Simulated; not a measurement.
Crystal: LiO.

```
O Li
1.0
     2.67161    0.00000    0.00000
     0.00000    2.67161    0.00000
     0.00000    0.00000    2.13188
O Li
1 1
Direct
  0.50000 0.50000 0.50000
  0.00000 0.00000 0.00000
```

The cell comes from a database or a generator and needn't be the stable form of this composition.

- Program: an electronic-structure code
- Task: single point
- Functional: PBE
- Potentials or basis: all-electron LAPW, scalar-relativistic
- Cutoff: 301 eV (chosen from the basis error)
- Basis error allowed: 0.001 eV/atom
- k mesh: 10 × 10 × 12
- Occupations: fermi-dirac, width 0.05 eV
- Spin: no spin polarisation

On this cell: pressure -1.5 GPa; largest force under 0.003 eV/Å; band gap on the k mesh none (metal or under the smearing width).

The same run follows on a disturbed copy (atoms moved at random, drawn with an rms of 0.05 Å):

```
CELL_PARAMETERS angstrom
2.67161 0.00000 0.00000
0.00000 2.67161 0.00000
0.00000 0.00000 2.13188
ATOMIC_POSITIONS crystal
O 0.50258 0.48700 0.49423
Li 0.01446 0.01639 0.98202
```

What does the disturbed cell give?

The energy (extrapolated to zero smearing) moves by +2.7 meV/atom; pressure -1.2 GPa; largest force 0.124 eV/Å; band gap on the k mesh none (metal or under the smearing width).

Forces in eV/Å, atoms in the order of the input:
```
O    0.048  0.111 -0.025
Li  -0.048 -0.111  0.025
```

Stress tensor (GPa, compression positive):
```
 0.73  0.30 -0.06
 0.30  0.57 -0.14
-0.06 -0.14 -4.87
```

Caveats: an odd number of electrons without spin polarisation forces a metal; a magnetic or distorted state may lie lower.

Timing: of two timed runs behind this (PBE single point; inputs of 2 atoms), the shorter took 7.5 s of wall time and the longer 44 s, on one thread of Arm Neoverse V2. Launch command: `dft run input.yaml --threads 1 --pin off --max-ram 3072MiB --backend cpu --events-out ev --progress --plain --runs-dir out`. The hosts were shared with other jobs. The program was a development build.
